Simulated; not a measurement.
## ScGe under changes of volume

One of the cells (19.113 Å³/atom); the others are scaled copies at fixed shape and fractional positions:

```
Ge Sc
1.0
     2.00485   -5.05084    0.00000
     2.00485    5.05084    0.00000
     0.00000    0.00000    3.77495
Ge Sc
2 2
Cartesian
  2.0048 0.9042 2.8312
  2.0048 -0.9042 0.9437
  2.0048 3.6670 2.8312
  2.0048 -3.6670 0.9437
```

The cell comes from a database or a generator and needn't be the stable form of this composition.

* Program: an electronic-structure code
* Functional: PBE
* Potentials or basis: built-in PAW
* Cutoff: 420 eV (not typed: the program's choice for these potentials)
* k mesh: 7 × 7 × 7
* Occupations: fermi-dirac, width 0.05 eV
* Spin: no spin polarisation

```tsv
volume (Å³/atom)	energy over the lowest point (meV/atom)	pressure (GPa)	largest force (eV/Å)
17.966	?	?	?
18.348	14.05	5.1	0.072
18.731	4.55	2.9	0.067
19.113	0.03	0.9	0.064
19.495	0.00	-0.8	0.062
19.877	4.01	-2.5	0.067
20.260	11.67	-3.9	0.081
```

Problem. What does the run at 17.966 Å³/atom give?

Solution. Energy over the lowest point 29.08 meV/atom; pressure 7.6 GPa; largest force 0.078 eV/Å.

Worked out: A Birch-Murnaghan fit of order 3 (a polynomial in V^(-2/3)) to the other rows has its minimum at 19.31 Å³/atom with B0 = V·E''(V) = 90 GPa and B' = 4.2 at fixed shape and positions, which overstates the stiffness. It gives 29.06 meV/atom at 17.966 Å³/atom, against the run's 29.08, and -dE/dV = 7.5 GPa, against 7.6.

Energies are extrapolated to zero smearing.

Time and hardware: 7 timed runs behind this (PBE single point; inputs of 4 atoms) took 3.6 to 7.5 s of wall time each (median 5 s), on 2 threads of Intel Xeon at 2.7 GHz. Launch command: `dft run input.yaml --threads 2 --pin off --max-ram 5120MiB --backend cpu --events-out ev --progress --plain --runs-dir out`. The hosts were shared with other jobs. The program was a development build.
